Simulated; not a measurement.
Lattice dynamics at Γ of BaScO2F (P4/mmm)

Perturbation theory with PBEsol on the PBEsol cell, ground state and force constants on a 6×6×6 mesh. The values are computed, spin-unpolarised, and not measurements.

It is tetragonal, P4/mmm (No. 123); conventional cell a = 4.141 Å, c = 4.128 Å, 14.15 Å³ an atom. Around Ba lie 8 O at 2.92 Å and 4 F at 2.93 Å; around Sc lie 2 F at 2.06 Å and 4 O at 2.07 Å; around O lie 2 Sc at 2.07 Å and 4 Ba at 2.92 Å; around F lie 2 Sc at 2.06 Å and 4 Ba at 2.93 Å.

```cif
data_structure
_symmetry_space_group_name_H-M 'P4/mmm'
_symmetry_Int_Tables_number 123
_cell_length_a 4.1407
_cell_length_b 4.1407
_cell_length_c 4.1280
_cell_angle_alpha 90.000
_cell_angle_beta 90.000
_cell_angle_gamma 90.000
_cell_volume 70.77
loop_
_atom_site_label
_atom_site_type_symbol
_atom_site_symmetry_multiplicity
_atom_site_Wyckoff_symbol
_atom_site_fract_x
_atom_site_fract_y
_atom_site_fract_z
_atom_site_occupancy
Ba1 Ba 1 d 0.50000 0.50000 0.50000 1
Sc1 Sc 1 a 0.00000 0.00000 0.00000 1
O1 O 2 f 0.50000 0.00000 0.00000 1
F1 F 1 b 0.00000 0.00000 0.50000 1
```

Optical modes without the longitudinal term (negative means imaginary):
```json
{"ω (cm⁻¹)": "-31", "degeneracy": "1", "IR intensity, summed over the level ((D/Å)²/amu)": "9.41"}
{"ω (cm⁻¹)": "78", "degeneracy": "1", "IR intensity, summed over the level ((D/Å)²/amu)": "0.00"}
{"ω (cm⁻¹)": "119", "degeneracy": "2", "IR intensity, summed over the level ((D/Å)²/amu)": "15.11"}
{"ω (cm⁻¹)": "182", "degeneracy": "2", "IR intensity, summed over the level ((D/Å)²/amu)": "0.79"}
{"ω (cm⁻¹)": "239", "degeneracy": "2", "IR intensity, summed over the level ((D/Å)²/amu)": "43.81"}
{"ω (cm⁻¹)": "271", "degeneracy": "1", "IR intensity, summed over the level ((D/Å)²/amu)": "7.95"}
{"ω (cm⁻¹)": "458", "degeneracy": "2", "IR intensity, summed over the level ((D/Å)²/amu)": "28.35"}
{"ω (cm⁻¹)": "503", "degeneracy": "1", "IR intensity, summed over the level ((D/Å)²/amu)": "6.14"}
```

One optical level at Γ is imaginary (31i cm⁻¹, printed negative), so this structure is unstable at this level. Of the real levels 6 are infrared active, the strongest at 239 cm⁻¹.

The electronic dielectric tensor ε∞ is 4.40 along x and y, 3.89 along z. Born charges, averaged over directions: Ba +2.75, Sc +4.19, O -2.71, F -1.52 e.

For comparison, on the r2SCAN cell the mean ε∞ is 3.87 with r2SCAN (ground state on 6×6×6; least gap 3.62 eV in its run on 6×6×6 and the special points), 4.17 with PBE (ground state on 6×6×6; least gap 3.14 eV in its run on 6×6×6 and the special points).

The runs are scalar-relativistic, without spin-orbit coupling.

Time and hardware: 8 timed runs behind this took 2.4 to 82 s of wall time each (median 11 s), on 4 threads of Arm Neoverse V1. Among them: PBE band structure (5 atoms), 2.4 s; r2SCAN single point (5 atoms), 3.8 s; PBE relaxation (5 atoms), 7.5 s; PBEsol relaxation (5 atoms), 10 s; r2SCAN relaxation (5 atoms), 13 s; PBEsol phonon run, 82 s. Launch command: `dft run input.yaml --threads 4 --pin off --max-ram 5529MiB --backend cpu --events-out ev --progress --plain --runs-dir out`. Each time covers all that its run computed. The hosts were shared, so the times are rough. The program was a development build.
